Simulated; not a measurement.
Crystal: Ti2O.

```
Ti O
1.0
     2.91940    0.00000    0.00000
    -1.45970    2.52827    0.00000
     0.00000    0.00000    4.71300
Ti O
2 1
Cartesian
  0.0000 1.6855 3.3993
  1.4597 0.8428 1.3137
  0.0000 0.0000 0.0000
```

```yaml
Program: an electronic-structure code
Task: single point
Functional: PBEsol
Potentials_or_basis: all-electron LAPW, scalar-relativistic
Cutoff: 345 eV (chosen from the basis error)
Basis_error_allowed: 0.001 eV/atom
k_mesh: 10 × 10 × 6
Occupations: fermi-dirac, width 0.05 eV
Spin: no spin polarisation
```

On this cell: pressure 4.4 GPa; largest force 1.331 eV/Å; band gap on the k mesh none (metal or under the smearing width).

The same run follows on a disturbed copy (atoms moved at random, drawn with an rms of 0.05 Å):

```
CELL_PARAMETERS angstrom
2.91940 0.00000 0.00000
-1.45970 2.52827 0.00000
0.00000 0.00000 4.71300
ATOMIC_POSITIONS crystal
Ti 0.34209 0.66171 0.72915
Ti 0.67207 0.34325 0.28370
O 0.01266 0.01127 0.00122
```

**Question.** What changes?

**Answer.** The energy (extrapolated to zero smearing) moves by -2.6 meV/atom; pressure 4.6 GPa; largest force 1.336 eV/Å; band gap on the k mesh none (metal or under the smearing width).

Forces on the atoms (eV/Å):
```
Ti  -0.075  0.203  1.010
Ti   0.103 -0.003 -1.332
O   -0.029 -0.201  0.322
```

Stress tensor (GPa, compression positive):
```
 3.35 -0.34  0.07
-0.34  2.87 -0.29
 0.07 -0.29  7.44
```

Caveats: semilocal functionals often make such compounds metallic where correlation or magnetic order opens a gap, which also shifts bond lengths; forces of over 1 eV/Å show positions far from the minimum, so gaps and moduli don't describe the material at rest (some runs).

The runs don't all hold the same shells in valence.

Of two timed runs behind this (PBEsol single point; inputs of 3 atoms), the shorter took 14 s of wall time and the longer 1.9 min, on 2 threads of AMD EPYC 7R43 (Zen 3). Launch command: `dft run input.yaml --threads 2 --pin off --max-ram 8192MiB --backend cpu --events-out ev --progress --plain --runs-dir out`. The hosts were shared, and the program was a development build.
